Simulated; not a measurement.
Compressing CdAg

Method: DFT r2SCAN, scalar-relativistic, plane waves, PAW. Run with 500 eV cutoff, 12×12×12 k-mesh, Gaussian smearing of 0.10 eV, no spin polarisation.

Reference structure (relaxed):

```
Cd Ag
1.0
     3.34644    0.00000    0.00000
     0.00000    3.34644    0.00000
     0.00000    0.00000    3.34644
Cd Ag
1 1
Direct
  0.50000 0.50000 0.50000
  0.00000 0.00000 0.00000
```

Cell and atoms are relaxed at each pressure within the symmetry of the start, at zero temperature, so transitions that lower the symmetry aren't seen. The k-mesh given is that at zero pressure and may differ at others. a, b and c are the lengths of the cell vectors above. ΔH is E + PV over the energy at zero pressure.

```
P (GPa) V (Å³/atom) V/V0  a (Å) b (Å) c (Å)  ΔH (eV/atom)
     -1            ?      ?      ?      ?      ?             ?
      0        18.74  1.000  3.346  3.346  3.346         0.000
      1        18.52  0.989  3.334  3.334  3.334         0.116
      4            ?      ?      ?      ?      ?             ?
     12        16.89  0.902  3.233  3.233  3.233         1.327
     25        15.70  0.838  3.155  3.155  3.155         2.641
     50        14.28  0.762  3.057  3.057  3.057         4.971
     90        12.92  0.690  2.957  2.957  2.957         8.352
```

Problem. What stands in the row for -1 GPa?

Solution. V 18.96 Å³/atom; V/V0 1.012; a 3.359 Å; b 3.359 Å; c 3.359 Å; ΔH -0.118 eV/atom.

Problem. What stands in the row for 4 GPa?

Solution. V 17.98 Å³/atom; V/V0 0.959; a 3.301 Å; b 3.301 Å; c 3.301 Å; ΔH 0.458 eV/atom.

Timing: 8 of the runs behind this (inputs of 2 atoms) took 35 to 55 s of wall time each (median 43 s), on one thread of Arm Neoverse V1 or Arm Neoverse V2. Among them: r2SCAN cell relaxation, 35 s. Launch command: `dft run input.yaml --threads 1 --pin off --max-ram 2560MiB --backend cpu --events-out ev --progress --plain --runs-dir out`. The hosts were shared, and the program was a development build.
